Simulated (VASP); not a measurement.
## VASP 6.6.1 run: TlBr

INCAR

```
ENCUT = 520
GGA = PE
ISMEAR = -1
LREAL = .FALSE.
LASPH = .TRUE.
SIGMA = 0.02
PREC = Accurate
EDIFF = 0.001
NBANDS = 17
NSW = 0
LWAVE = .FALSE.
ISIF = 2
IBRION = -1
LCHARG = .FALSE.
NELM = 99
```

KPOINTS

```
KPOINTS created by Atomic Simulation Environment
0
Gamma
6 6 6
0 0 0
```

POSCAR

```
Tl Br
 1.0000000000000000
     0.0000000000000000    3.3016900214999998    3.3016900214999998
     3.1785369836999999    0.0000000000000000    3.3016900214999998
     3.1785369836999999    3.3016900214999998    0.0000000000000000
 Tl  Br
   1   1
Cartesian
  0.0000000000000000  0.0000000000000000  0.0000000000000000
  3.1785369836999995  3.3016900215000002  3.3016900215000007
```

The recommended PBE PAW datasets give the neutral cell 20 valence electrons.

Command

```
mpirun -np 1 vasp_std
```

OSZICAR

```
N       E                     dE             d eps       ncg     rms          rms(c)
DAV:   1     0.962687675678E+02    0.96269E+02   -0.94627E+03  1052   0.100E+03
DAV:   2    -0.183146098312E+01   -0.98100E+02   -0.95144E+02  1256   0.219E+02
DAV:   3    -0.573051768820E+01   -0.38991E+01   -0.38888E+01  1209   0.377E+01
DAV:   4    -0.575496968777E+01   -0.24452E-01   -0.24449E-01  1340   0.348E+00
DAV:   5    -0.575522501603E+01   -0.25533E-03   -0.25532E-03  1312   0.348E-01    0.338E+00
DAV:   6    -0.557081528555E+01    0.18441E+00   -0.34885E-01  1157   0.263E+00    0.193E+00
DAV:   7    -0.556191467201E+01    0.89006E-02   -0.11336E-01  1081   0.136E+00    0.871E-01
DAV:   8    -0.556671847038E+01   -0.48038E-02   -0.14060E-02  1125   0.756E-01    0.156E-01
DAV:   9    -0.556666079464E+01    0.57676E-04   -0.21350E-03  1035   0.257E-01
   1 F= -.55666608E+01 E0= -.55666608E+01  d E =-.473450E-12
```

From OUTCAR

```
k-points           NKPTS =     30   k-points in BZ     NKDIM =     30   number of bands    NBANDS=     17

   NELECT =      20.0000    total number of electrons

   dimension x,y,z NGX =    36 NGY =   36 NGZ =   36
   dimension x,y,z NGXF=    72 NGYF=   72 NGZF=   72

  energy-cutoff  :      520.00
  volume of cell :       69.30
      direct lattice vectors                 reciprocal lattice vectors
     0.000000000  3.301690021  3.301690021    -0.157305075  0.151437596  0.151437596
     3.178536984  0.000000000  3.301690021     0.157305075 -0.151437596  0.151437596
     3.178536984  3.301690021  0.000000000     0.157305075  0.151437596 -0.151437596

 k-points in reciprocal lattice and weights: KPOINTS created by Atomic Simulation Env
   0.00000000  0.00000000  0.00000000       0.005
   0.16666667 -0.00000000 -0.00000000       0.037
   0.33333333 -0.00000000 -0.00000000       0.037
   0.50000000 -0.00000000 -0.00000000       0.019
   0.16666667  0.16666667  0.00000000       0.019
   0.33333333  0.16666667 -0.00000000       0.074
   0.50000000  0.16666667 -0.00000000       0.074
  -0.33333333  0.16666667  0.00000000       0.074
   ...

 E-fermi :   2.6213

 k-point     1 :       0.0000    0.0000    0.0000
  band No.  band energies     occupation
      1     -12.1430      2.00000
      2      -8.0660      2.00000
      3      -8.0648      2.00000
      4      -8.0622      2.00000
      5      -8.0622      2.00000
      6      -8.0468      2.00000
      7      -2.2484      2.00000
      8       0.0096      2.00000
      9       0.1706      2.00000
     10       0.1706      2.00000
     11       8.1982      0.00000
     12       8.1982      0.00000
     13       8.7799      0.00000
     14      10.0197      0.00000
     15      10.0197      0.00000
     16      10.1958      0.00000
     17      10.9136      0.00000

 k-point     2 :       0.1667   -0.0000   -0.0000
  band No.  band energies     occupation
      1     -12.0945      2.00000
      2      -8.0743      2.00000
      3      -8.0663      2.00000
      4      -8.0624      2.00000
      5      -8.0517      2.00000
      6      -8.0513      2.00000
      7      -2.6638      2.00000
      8       0.1315      2.00000
      9       0.1988      2.00000
     10       0.6405      2.00000
     11       6.6651      0.00000
     12       7.3829      0.00000
     13       7.7539      0.00000
     14       9.8835      0.00000
     15      10.5548      0.00000
     16      10.6148      0.00000
     17      12.5195      0.00000

 k-point     3 :       0.3333   -0.0000   -0.0000
  band No.  band energies     occupation
      1     -11.9939      2.00000
      2      -8.0942      2.00000
      3      -8.0892      2.00000
      4      -8.0663      2.00000
      5      -8.0362      2.00000
      6      -8.0299      2.00000
      7      -3.2546      2.00000
      8       0.2617      2.00000
      9       0.2710      2.00000
     10       1.5628      2.00000
     11       4.8560      0.00000
     12       6.3708      0.00000
     13       6.6178      0.00000
     14      10.2371      0.00000
     15      11.7495      0.00000
     16      11.7945      0.00000
     17      14.0668      0.00000

 ...

  Total        1.6999920      0.7664716      0.7664716      0.0000000      0.0000000     -0.0000000
  in kB       39.3031729     17.7205342     17.7205342      0.0000000      0.0000000     -0.0000000
  external PRESSURE =      24.9147471 kB  Pullay stress =       0.0000000 kB

 POSITION                                       TOTAL-FORCE (eV/Angst)
 -----------------------------------------------------------------------------------
      0.00000      0.00000      0.00000         0.000000      0.000000      0.000000
      3.17854      3.30169      3.30169         0.000000      0.000000      0.000000
 -----------------------------------------------------------------------------------
    total drift:                                0.000000      0.000000      0.000000

  FREE ENERGIE OF THE ION-ELECTRON SYSTEM (eV)
  ---------------------------------------------------
  free  energy   TOTEN  =        -5.5666607946 eV

  energy  without entropy=       -5.5666607946  energy(sigma->0) =       -5.56666079
```

It converged. Results: gap between bands v and c on the k mesh 1.86 eV; least direct gap on the k mesh 1.86 eV; pressure 2.5 GPa. Band v is the last that the valence electrons fill when counted band by band, and c is the next.

On sound settings PBE gives a gap of 1.88 eV on its mesh and a pressure of 2.5 GPa for the intended cell.

The run took about 21 s on one core of a shared host (Intel Xeon Platinum 8488C) and held 0.21 GiB at most.
